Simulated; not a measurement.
# MnPt (P4/mmm): a series of runs

One crystal, MnPt, is run at these levels: BLYP, r2SCAN; tasks: band structure.

Program: an electronic-structure code. These are calculated values, not measurements. Logs are shortened: lines on timing, memory, paths and dates and some standing lists are left out, and cuts for length are marked.

## Step 1: The structure

The structure is tetragonal, space group P4/mmm (No. 123). Conventional cell: a = 2.830 Å, b = 2.830 Å, c = 3.660 Å, α = 90.00°, β = 90.00°, γ = 90.00°. Around Pt (site symmetry 4/mmm) lie 8 Mn at 2.71 Å and 4 Pt at 2.83 Å. Mn (site symmetry 4/mmm) is surrounded by 8 Pt at 2.71 Å and 4 Mn at 2.83 Å.

## Step 2: Band structure, BLYP, collinear spin, ferromagnetic start

input.yaml

```yaml
crystal:
  lattice:
    - [2.83, 0.0, 0.0]
    - [0.0, 2.83, 0.0]
    - [0.0, 0.0, 3.66]
  atoms:
    - { symbol: Pt, position: [0.5, 0.5, 0.5] }
    - { symbol: Mn, position: [0.0, 0.0, 0.0], spin: 4.0 }
hamiltonian:
  xc: blyp
  pseudopotentials: { kind: paw }
magnetization:
  spin_polarized: true
kpoints:
  mp_grid: { grid: [9, 9, 7] }
  band_path:
    path:
      - [[0.0, 0.0, 0.0], [0.0, 0.5, 0.0], [0.5, 0.5, 0.0], [0.0, 0.0, 0.0], [0.0, 0.0, 0.5], [0.0, 0.5, 0.5], [0.5, 0.5, 0.5], [0.0, 0.0, 0.5]]
      - [[0.0, 0.5, 0.0], [0.0, 0.5, 0.5]]
      - [[0.5, 0.5, 0.0], [0.5, 0.5, 0.5]]
    npoints: 14
scf:
  occupations: { method: fermi_dirac, width: 0.05 }
  n_extra_bands: 6
output:
  forces: true
  stress: true
  eigenvalues: true
  fatbands: false
```

Potentials or basis: built-in PAW.

Launch:

```sh
$ dft run input.yaml --threads 2 --pin off --max-ram 5632MiB --backend cpu --events-out ev --progress --plain --runs-dir out
```

The program printed:

```text
Warning: RAYON_NUM_THREADS=2 ignored (pool sized by the plan → 2); use --threads N
scf.n_extra_bands = 6 over 17 filled bands (N_el = 33.0): the run solves 23 bands
Engine: dft, x86_64-unknown-linux-gnu
Pseudopotentials: kind: paw
Pseudopotential: Pt, paw, valence charge 18, recommended cutoff 420 eV (normal), Pt.paw
Pseudopotential: Mn, paw, valence charge 15, recommended cutoff 420 eV (normal), Mn.paw
Functional definition: BLYP
  parameter beta = 0.0042
  parameter a = 0.04918
  parameter b = 0.132
  parameter c = 0.2533
  parameter d = 0.349
  exchange = b88_x(beta = beta)
  correlation = lyp_c(a = a, b = b, c = c, d = d)
Crystal: 2 atoms, lattice volume = 29.313 Å³
Basis set: ecut = 420 eV, 545 PW (Γ), exchange–correlation on 40×40×50 points (8 copies of the dense FFT grid, shifted against one another)
Bands: 23, of which v1, the nominal top of the filled ones, is band 17 counted from 1 (16 counted from 0)
Symmetry: 16 space group operations
Space group: P4/mmm (ITA 123), of the structure as read, at distance tolerance 3.1e-5 Å
Magnetic group: BNS 123.339 (UNI 999), of the structure as read, at distance tolerance 3.1e-5 Å
k-points: 60 of 567
Non-local potential: Pt, projectors of the file, l = 0: 3, l = 1: 2, l = 2: 2, l = 3: 1
Non-local potential: Mn, projectors of the file, l = 0: 3, l = 1: 2, l = 2: 3, l = 3: 1
PAW form: soft (Blöchl's): semilocal exchange-correlation on the pseudo side does not see the compensation charge
PAW frozen core: Pt, regenerated for the run's functional, and the local potential with it (the file was generated under x = pbe(κ = 0.804, μ = 0.2195149727645171), c = pbe(β = 0.06672455060314922))
PAW frozen core: Mn, regenerated for the run's functional, and the local potential with it (the file was generated under x = pbe(κ = 0.804, μ = 0.2195149727645171), c = pbe(β = 0.06672455060314922))
PAW one-centre angular grid: Pt, 590 points (default); XC on 64 Gauss nodes
PAW one-centre angular grid: Mn, 590 points (default); XC on 64 Gauss nodes
Initial density: superposition of atomic densities (chi_scale 0.1, normalization cell)
Starting moments: Σ|m| = 4 μB on 1 of 2 sites
Initial wavefunctions: pseudopotential atomic-orbital guess
Functional: x = b88, c = lyp
SCF iter   1: F=—  HF=-16455.663049 eV  |F-HF|=—  |Δ(HF+E_count)|=         —  Δρ=6.81e-2 (↑4.41e-2 ↓6.81e-2)  dr2=4.03e0  dr2_m=2.17e-1  M=3.458 μB ∫|m|=3.526 μB  β_m=0.30  ethr=3.10e-3  ⟨swp⟩=4.4  Hψ=10169  notcnv=0
Mixer restart at iter 1: flushing history
preconditioner: auto → none  [metal: Δε(μ)=0.016 eV  Ē_g=8.810 eV  σ=0.050 eV  W_gap=0.08  n_scr=6 (ndim 8)  ℏωp=28.3 eV  f_vac=0.000  D(μ)=3.39/eV (n_scr^D=40)  sad-step TF]
SCF iter   2: F=—  HF=-16455.564367 eV  |F-HF|=—  |Δ(HF+E_count)|=   9.87e-2  Δρ=3.68e-2 (↑1.76e-2 ↓3.68e-2)  dr2=1.09e0  dr2_m=3.94e-2  M=3.840 μB ∫|m|=3.901 μB  β_m=0.42  ethr=3.10e-3  ⟨swp⟩=2.0  Hψ=4350  notcnv=0  defer=95
SCF iter   3: F=—  HF=-16455.731382 eV  |F-HF|=—  |Δ(HF+E_count)|=   1.67e-1  Δρ=1.39e-2 (↑1.37e-2 ↓1.39e-2)  dr2=6.62e-2  dr2_m=3.47e-2  M=4.076 μB ∫|m|=4.146 μB  β_m=0.47  ethr=3.10e-3  ⟨swp⟩=2.1  Hψ=4391  notcnv=0  defer=95
SCF iter   4: F=—  HF=-16455.728805 eV  |F-HF|=—  |Δ(HF+E_count)|=   2.58e-3  Δρ=1.56e-2 (↑1.56e-2 ↓7.41e-3)  dr2=5.22e-2  dr2_m=2.54e-2  M=4.069 μB ∫|m|=4.153 μB  β_m=0.41  ethr=2.01e-4  ⟨swp⟩=2.8  Hψ=5604  notcnv=0  defer=129
SCF iter   5: F=—  HF=-16455.749887 eV  |F-HF|=—  |Δ(HF+E_count)|=         —  Δρ=5.13e-3 (↑5.13e-3 ↓5.13e-3)  dr2=2.79e-3  dr2_m=6.01e-3  M=4.072 μB ∫|m|=4.162 μB  β_m=0.41  ethr=1.58e-4  ⟨swp⟩=2.1  Hψ=3858  notcnv=0  defer=129
Mixer restart at iter 5: flushing history
SCF iter   6: F=—  HF=-16455.756852 eV  |F-HF|=—  |Δ(HF+E_count)|=   6.97e-3  Δρ=2.99e-3 (↑2.85e-3 ↓2.99e-3)  dr2=3.94e-4  dr2_m=2.07e-3  M=4.068 μB ∫|m|=4.161 μB  β_m=0.58  ethr=8.46e-6  ⟨swp⟩=2.3  Hψ=4693  notcnv=0  defer=129
SCF iter   7: F=—  HF=-16455.760841 eV  |F-HF|=—  |Δ(HF+E_count)|=   3.99e-3  Δρ=2.69e-3 (↑2.69e-3 ↓2.16e-3)  dr2=5.76e-3  dr2_m=4.12e-4  M=4.067 μB ∫|m|=4.166 μB  β_m=0.45  ethr=1.19e-6  ⟨swp⟩=2.0  Hψ=5182  notcnv=0  defer=129
SCF iter   8: F=—  HF=-16455.761549 eV  |F-HF|=—  |Δ(HF+E_count)|=   7.08e-4  Δρ=5.76e-4 (↑4.83e-4 ↓5.76e-4)  dr2=2.85e-5  dr2_m=6.97e-5  M=4.063 μB ∫|m|=4.164 μB  β_m=0.72  ethr=1.19e-6  ⟨swp⟩=2.0  Hψ=5364  notcnv=0  defer=129
SCF iter   9: F=—  HF=-16455.761667 eV  |F-HF|=—  |Δ(HF+E_count)|=   1.19e-4  Δρ=3.36e-4 (↑3.36e-4 ↓1.37e-4)  dr2=5.88e-5  dr2_m=3.52e-6  M=4.064 μB ∫|m|=4.165 μB  β_m=0.58  ethr=8.63e-8  ⟨swp⟩=2.1  Hψ=4685  notcnv=0  defer=129
SCF iter  10: F=—  HF=-16455.761655 eV  |F-HF|=—  |Δ(HF+E_count)|=   1.18e-5  Δρ=9.36e-5 (↑9.36e-5 ↓3.33e-5)  dr2=1.34e-6  dr2_m=1.00e-6  M=4.062 μB ∫|m|=4.164 μB  β_m=0.62  ethr=8.63e-8  ⟨swp⟩=2.0  Hψ=4451  notcnv=0  defer=129
SCF iter  11: F=—  HF=-16455.761655 eV  |F-HF|=—  |Δ(HF+E_count)|=   1.74e-7  Δρ=2.11e-5 (↑2.11e-5 ↓1.04e-5)  dr2=4.73e-8  dr2_m=6.07e-8  M=4.062 μB ∫|m|=4.164 μB  β_m=0.73  ethr=4.05e-9  ⟨swp⟩=1.8  Hψ=3108  notcnv=0  defer=129
SCF iter  12: F=-16455.761655 eV  HF=-16455.761655 eV  |F-HF|=1.89e-8  |Δ(HF+E_count)|=   8.52e-9  Δρ=3.97e-6 (↑3.27e-6 ↓3.97e-6)  dr2=2.07e-8  dr2_m=2.12e-10  M=4.062 μB ∫|m|=4.164 μB  ethr=1.43e-10  ⟨swp⟩=5.3  Hψ=9953  notcnv=0
SCF 1 converged in 12 iterations: F = -16455.761655 eV  dr2 = 2.07e-8
NSCF: frozen V_eff on 129 k-points
SCF converged after 12 iterations
Magnetization: 4.0619 μB (18.5310 up, 14.4690 down)
Absolute magnetization: 4.1650 μB (∫|ρ↑−ρ↓|, with the PAW one-centre terms)
Spin contamination: 0.1013 ħ² per cell (⟨S²⟩ above its minimum at these occupations)
Per-site moments (μB) at R_I (Å): [(0.3667607965088884, 1.1185787683205417), (3.641344872867812, 1.1185787683205417)]
Free energy (F): -16455.761655 eV
Harris-Foulkes:  -16455.761655 eV  (|F-HF|=1.89e-8)
Internal energy: -16455.750412 eV  (E = F + TS)
E sigma→0 (E₀):  -16455.756034 eV
Entropy (-TS):   -0.011243 eV (-5.621 meV/atom)
Fermi energy:    19.898383 eV
--- Per-component energies (eV) ---
  E_band       = -352.948945
  E_kinetic    = 942.084537
  E_local      = -3348.783822  (includes V_loc(G=0)·N_el)
  E_nonlocal   = 444.320459
  E_hartree    = 1320.012351
  E_xc         = -370.047800
  E_vxc        = -440.494973  (∫ρ·V_xc dr)
  E_paw        = -10796.942406  (= ΣΔE_a)
  E_vpaw       = -590.102273  (= ΣTr[D̂ρ^β])
  E_aug_tail   = 0.000165  (compensation charges beyond the density's cutoff)
  E_ewald      = -4646.545741
  E_core_change = 0.151845  (= ΣΔE_core)
  E_smearing   = -0.011243  (= −TS)
  E_closure    = -0.000000  (closes the sum)
  Σ components = -16455.761655   (vs F -16455.761655, Δ=0.00e0)
--- Forces (eV/Å), atoms counted from 1 ---
  atom   1  Pt     0.00000000     0.00000000     0.00000000
  atom   2  Mn    -0.00000000     0.00000000     0.00000000
  max |Σ_I F_I| component: 9.25e-29 eV/Å
--- Stress (GPa, compression-positive) ---
       14.391674       0.000000       0.000000
        0.000000      14.391674       0.000000
        0.000000       0.000000      10.037239
  P = ⅓ Tr σ = 12.9402 GPa (129.402 kbar)
--- Band table (eV; the first three rows and the last of 120) ---
  k-point 0 ↑: bands = ["-78.6136", "-60.8682", "-32.8255", "-32.7448", "-32.7448", "-29.6537", "-29.6537", "-29.6515", "10.7980", "13.9606", "14.0888", "16.6454", "16.6454", "17.3626", "17.9335", "18.5930", "19.4651", "19.8322", "19.8322", "23.0404", "30.2880", "30.5151", "30.5151"]
  k-point 1 ↑: bands = ["-78.6136", "-60.8682", "-32.8254", "-32.7444", "-32.7444", "-29.6546", "-29.6543", "-29.6543", "11.0656", "14.0807", "14.1796", "16.7396", "16.7396", "17.2242", "18.0018", "18.4861", "19.3837", "19.5714", "19.5714", "21.7893", "31.0819", "31.0819", "31.8552"]
  k-point 2 ↑: bands = ["-78.6136", "-60.8682", "-32.8252", "-32.7432", "-32.7432", "-29.6617", "-29.6555", "-29.6555", "11.7973", "14.3706", "14.4175", "16.8809", "17.0190", "17.0190", "18.1950", "18.1963", "18.9517", "18.9517", "19.1611", "19.6244", "32.5920", "32.5920", "34.7097"]
  k-point 59 ↓: bands = ["-78.3652", "-56.9158", "-32.6395", "-32.6390", "-32.5130", "-25.9259", "-25.9257", "-25.8494", "14.6702", "15.4581", "15.5267", "17.6725", "18.8543", "18.9517", "19.1542", "20.4675", "21.8779", "22.6760", "25.7629", "27.4967", "27.5323", "28.6631", "29.2946"]
```

Wall time 6 s (2 threads of Intel Xeon Platinum 8259CL at 2.50GHz (Skylake/Cascade Lake), shared host); peak memory 0.45 GiB.

Results:

```
Free energy            : -16455.7617 eV
Pressure               : 12.9 GPa
Band gap on the k mesh : none (metal or under the smearing width)
Net moment             : 4.06 μB per cell
Absolute moment        : 4.16 μB per cell
Site moments           : Pt +0.37; Mn +3.64 μB
```

Stress tensor (GPa, compression positive):
```
14.39  0.00  0.00
 0.00 14.39  0.00
 0.00  0.00 10.04
```

Levels at the corners of the path, in eV from the Fermi level:
Spin up:
```csv
point,band 16,band 17,band 18,band 19,band 20,band 21
Γ,-1.31,-0.43,-0.07,-0.07,3.14,10.39
X,-2.04,-1.80,-1.56,0.37,1.38,10.98
M,0.06,0.08,0.08,1.34,1.34,6.59
Γ,-1.31,-0.43,-0.07,-0.07,3.14,10.39
Z,-1.80,-1.78,-1.78,-1.34,-1.13,15.24
R,-0.41,-0.39,-0.28,-0.20,-0.18,4.33
A,-1.62,-0.86,0.06,6.87,6.87,6.91
Z,-1.80,-1.78,-1.78,-1.34,-1.13,15.24
X,-2.04,-1.80,-1.56,0.37,1.38,10.98
R,-0.41,-0.39,-0.28,-0.20,-0.18,4.33
M,0.06,0.08,0.08,1.34,1.34,6.59
A,-1.62,-0.86,0.06,6.87,6.87,6.91
```
Spin down:
```tsv
point	band 13	band 14	band 15	band 16	band 17	band 18
Γ	-2.38	-1.12	0.34	1.55	2.36	2.48
X	-2.51	-1.60	-0.33	0.04	1.10	1.60
M	0.44	1.36	1.67	1.67	2.60	2.60
Γ	-2.38	-1.12	0.34	1.55	2.36	2.48
Z	-2.11	-2.11	-0.93	-0.41	1.24	1.24
R	-2.38	-0.06	-0.02	0.70	0.84	2.30
A	-1.48	-0.82	-0.82	0.45	1.95	2.88
Z	-2.11	-2.11	-0.93	-0.41	1.24	1.24
X	-2.51	-1.60	-0.33	0.04	1.10	1.60
R	-2.38	-0.06	-0.02	0.70	0.84	2.30
M	0.44	1.36	1.67	1.67	2.60	2.60
A	-1.48	-0.82	-0.82	0.45	1.95	2.88
```

Caveat: spin-orbit coupling is left out, which moves the levels of the heavy elements; the PAW data sets come from PBE, with cores solved anew for the run's functional, which leaves a small shift of forces and pressure.

## Step 3: Band structure, r2SCAN, collinear spin, ferromagnetic start

Changes to input.yaml since step 2:

```diff
@@ -9,3 +9,3 @@
 hamiltonian:
-  xc: blyp
+  xc: r2scan
   pseudopotentials: { kind: paw }
@@ -29 +29,5 @@
   fatbands: false
+  write_density: true
+  write_potential: true
+  elf: true
+  volumetric_format: npy
```

Potentials or basis: built-in PAW.

Launch:

```sh
$ dft run input.yaml --threads 2 --pin off --max-ram 5632MiB --backend cpu --events-out ev --progress --plain --runs-dir out
```

Wall time 14 s (2 threads of Intel Xeon Platinum 8259CL at 2.50GHz (Skylake/Cascade Lake), shared host); peak memory 0.52 GiB.

The run converged. Its results:

```yaml
Free_energy: -16442.0596 eV
Pressure: 4.4 GPa
Band_gap_on_the_k_mesh: none (metal or under the smearing width)
Net_moment: 4.41 μB per cell
Absolute_moment: 4.61 μB per cell
Site_moments: Pt +0.35; Mn +4.04 μB
```

Stress tensor (GPa, compression positive):
```
 7.47  0.00  0.00
 0.00  7.47  0.00
 0.00  0.00 -1.76
```

Levels at the corners of the path, in eV from the Fermi level:
Spin up:
```tsv
point	band 15	band 16	band 17	band 18	band 19	band 20	band 21	band 22	band 23
Γ	-2.44	-1.82	-0.62	-0.43	-0.43	3.10	10.64	10.93	10.93
X	-2.74	-2.71	-2.29	-1.82	-0.17	1.45	11.14	11.28	12.90
M	-0.71	-0.36	-0.36	0.08	1.17	1.17	6.81	9.78	11.83
Γ	-2.44	-1.82	-0.62	-0.43	-0.43	3.10	10.64	10.93	10.93
Z	-2.50	-2.43	-2.38	-2.38	-2.05	-1.08	15.31	15.96	15.96
R	-1.61	-0.72	-0.71	-0.62	-0.51	-0.32	4.41	6.92	16.07
A	-2.36	-1.79	-1.63	0.09	6.96	6.96	7.45	7.81	8.11
Z	-2.50	-2.43	-2.38	-2.38	-2.05	-1.08	15.31	15.96	15.96
X	-2.74	-2.71	-2.29	-1.82	-0.17	1.45	11.14	11.28	12.90
R	-1.61	-0.72	-0.71	-0.62	-0.51	-0.32	4.41	6.92	16.07
M	-0.71	-0.36	-0.36	0.08	1.17	1.17	6.81	9.78	11.83
A	-2.36	-1.79	-1.63	0.09	6.96	6.96	7.45	7.81	8.11
```
Spin down:
```csv
point,band 10,band 11,band 12,band 13,band 14,band 15,band 16,band 17,band 18,band 19
Γ,-5.49,-5.37,-2.26,-2.26,-1.01,1.39,2.56,3.38,3.51,3.59
X,-4.31,-4.22,-3.12,-2.55,-1.55,0.39,0.97,2.09,2.12,2.76
M,-4.91,-4.68,-4.68,0.84,1.46,1.46,2.04,3.64,3.64,3.74
Γ,-5.49,-5.37,-2.26,-2.26,-1.01,1.39,2.56,3.38,3.51,3.59
Z,-5.01,-4.88,-2.16,-2.11,-2.11,-0.86,0.53,2.32,2.32,2.47
R,-5.81,-2.92,-2.36,-2.24,-0.52,-0.30,1.43,1.75,3.32,3.55
A,-4.66,-4.66,-1.37,-1.19,-0.34,-0.34,0.85,3.12,4.19,7.65
Z,-5.01,-4.88,-2.16,-2.11,-2.11,-0.86,0.53,2.32,2.32,2.47
X,-4.31,-4.22,-3.12,-2.55,-1.55,0.39,0.97,2.09,2.12,2.76
R,-5.81,-2.92,-2.36,-2.24,-0.52,-0.30,1.43,1.75,3.32,3.55
M,-4.91,-4.68,-4.68,0.84,1.46,1.46,2.04,3.64,3.64,3.74
A,-4.66,-4.66,-1.37,-1.19,-0.34,-0.34,0.85,3.12,4.19,7.65
```

Caveat: the magnetic or orbital state may not be the lowest; spin-orbit coupling is left out, which moves the levels of the heavy elements; the PAW data sets come from PBE, with cores solved anew for the run's functional, which leaves a small shift of forces and pressure.
